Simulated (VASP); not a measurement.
The system is AlP.

```xyz
2
Lattice="0.0000 2.7255 2.7255 2.7255 0.0000 2.7255 2.7255 2.7255 0.0000" Properties=species:S:1:pos:R:3 pbc="T T T"
P     4.0882    4.0882    4.0882
Al    0.0000    0.0000    0.0000
```

```yaml
Program: VASP 6.6.1
Task: single point
Functional: PBE
Potentials_or_basis: VASP PAW PBE potentials, release 64 (P, Al)
Cutoff: 520 eV
k_mesh: 8 × 8 × 8
Occupations: fermi-dirac, width 0.05 eV
Spin: no spin polarisation
```

On this cell: pressure 2.6 GPa; largest force zero by symmetry; band gap on the k mesh 1.57 eV, indirect (least direct gap 3.35 eV).

The same run follows on a disturbed copy (atoms moved at random, drawn with an rms of 0.05 Å):

```xyz
2
Lattice="0.0000 2.7255 2.7255 2.7255 0.0000 2.7255 2.7255 2.7255 0.0000" Properties=species:S:1:pos:R:3 pbc="T T T"
P     4.0325    4.0841    4.1323
Al   -0.0280    0.0065   -0.0133
```

Problem. What does the disturbed cell give?

Solution. The energy moves by +11.1 meV/atom; pressure 2.8 GPa; largest force 0.697 eV/Å; band gap on the k mesh 1.39 eV, indirect (least direct gap 3.18 eV).

Forces on the atoms (eV/Å):
```
P    0.309  0.162 -0.603
Al  -0.309 -0.162  0.603
```

Stress tensor (GPa, compression positive):
```
 2.83  2.05 -0.51
 2.05  2.86 -1.03
-0.51 -1.03  2.68
```

A k mesh can miss the band edges.

Timing: of two timed runs behind this (PBE single point; inputs of 2 atoms), the shorter took 7.3 s of wall time and the longer 69 s, on one MPI rank of AMD EPYC 9R45 (Zen 5). Launch command: `mpirun -np 1 vasp_std > vasp.out`. The hosts were shared with other jobs, which can slow a run.
